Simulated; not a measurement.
**YRh: frozen-core PAW against all-electron methods**

```
CELL_PARAMETERS angstrom
3.37293 0.00000 0.00000
0.00000 3.37293 0.00000
0.00000 0.00000 3.40700
ATOMIC_POSITIONS crystal
Y 0.50000 0.50000 0.50000
Rh 0.00000 0.00000 0.00000
```

Atom numbers follow the list: Y1, Rh2.

Conventional cell: a = 3.373 Å, b = 3.373 Å, c = 3.407 Å, α = 90.00°, β = 90.00°, γ = 90.00°. Y (atom 1) is surrounded by 8 Rh at 2.93 Å. Rh (atom 2) has 8 Y at 2.93 Å as nearest neighbours.

The cell is COD entry 2310893, as deposited and not checked against the literature; nothing was relaxed. The listed cell was then made from it by scaling, straining or moving an atom.

All numbers are computed: DFT, PBEsol, PAW with the program's default frozen-core files, scalar-relativistic; DFT, PBEsol, all-electron PAW with datasets made for the crystal, scalar-relativistic; DFT, PBEsol, all-electron LAPW, scalar-relativistic.

For PAW: a Γ-centred 11×11×11 k mesh, Fermi–Dirac smearing of 0.05 eV, cutoff 420 eV, no spin polarisation; the PAW files were made with PBE, and the program remakes their frozen cores for this functional. The crystal-made all-electron datasets (AE datasets) take a cutoff of 240 eV at this cell. LAPW targets a basis error of 1 meV/atom. The runs share mesh, smearing and spin set-up. Plane-wave (PAW) pressures include the program's estimate of the Pulay term.

Stress and pressure are positive in compression.

The change that made this cell: equal xx and yy strain of -1 %.

No spin–orbit coupling: at heavy atoms the gradients can be off by tens of per cent for that reason.

In a metal, gradients converge slowly with the k mesh: the values move by tens of per cent from one mesh to another, at times in sign, so only the comparison on one mesh counts.

```
                             quantity    PAW  AE datasets   LAPW
                       pressure (GPa)  -0.13        -0.12  -0.12
                      stress xx (GPa)   0.23         0.23   0.23
                      stress zz (GPa)  -0.84        -0.84  -0.84
 field gradient Vzz at Y1 (10²¹ V/m²)  -0.54        -0.54      –
field gradient Vzz at Rh2 (10²¹ V/m²)   0.94         0.96      –
```

PAW's pressure differs from the LAPW value by about 0.01 GPa or less.

Timing: 3 timed runs behind this (inputs of 2 atoms) took 5.2 to 31 s of wall time each, on one thread of Arm Neoverse V2. Launch command: `dft run input.yaml --threads 1 --pin off --max-ram 3072MiB --backend cpu --events-out ev --progress --plain --runs-dir out`. The hosts were shared, and the program was a development build.
